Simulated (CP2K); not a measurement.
Runs of CP2K 2026.2 on TaSe2. The structure is trigonal, space group P-3m1 (No. 164). The conventional cell has a = 3.510 Å, b = 3.510 Å, c = 6.600 Å, α = 90.00°, β = 90.00°, γ = 120.00°. Ta (site symmetry -3m) has 6 Se at 2.60 Å as nearest neighbours. Around Se (site symmetry 3m) lie 3 Ta at 2.60 Å. The cell is a database's computed one.

```csv
level,potentials or basis,smearing,NGRIDS,gap on the mesh (eV),pressure (GPa),largest force (eV/Å)
LDA,"GTH_POTENTIALS Ta GTH-PADE-q13, Se GTH-PADE-q6; TZVP-MOLOPT-PBE-GTH basis",gaussian 0.1 eV,5,none,(a),0.26
PBE,"POTENTIAL_UZH Ta GTH-PBE-q13, Se GTH-PBE-q6; TZVP-MOLOPT-PBE-GTH basis",gaussian 0.028 eV,4,none,1.4,0.30
PBE,"POTENTIAL_UZH Ta GTH-PBE-q13, Se GTH-PBE-q6; TZVP-MOLOPT-PBE-GTH basis",gaussian 0.026 eV,5,none,1.4,0.30
PBE,"POTENTIAL_UZH Ta GTH-PBE-q13, Se GTH-PBE-q6; TZVP-MOLOPT-PBE-GTH basis",gaussian 0.029 eV,4,none,1.4,0.30
PBE,"POTENTIAL_UZH Ta GTH-PBE-q13, Se GTH-PBE-q6; TZVP-MOLOPT-PBE-GTH basis",gaussian 0.03 eV,5,none,1.4,0.30
```

Alike in all rows: task single point; no spin polarisation; cell as given; k mesh 9 × 9 × 4.

Problem. Estimate the missing entries.

Solution. (a) -4.3.

Caveats: the basis of atomic orbitals isn't converged, which shifts pressures, moduli and gaps; this functional lacks dispersion, which binds the layers, so the pressure and a relaxed spacing across them are unreliable (some runs).

A k mesh can miss the band edges, and the runs leave out spin-orbit coupling on Se, Ta.

A gap of «none» marks a metal or a gap under the smearing width.

Wall-clock times with 3 atoms in the input: LDA single point, 33 s; PBE single point (4 runs), 37 to 42 s each. They ran on one thread of Arm Neoverse V2. Launch command: `OMP_NUM_THREADS=1 cp2k.psmp -i tase2_scf.inp -o tase2_scf.out`. This isn't a like-for-like benchmark. The hosts were shared with other jobs, which can slow a run.
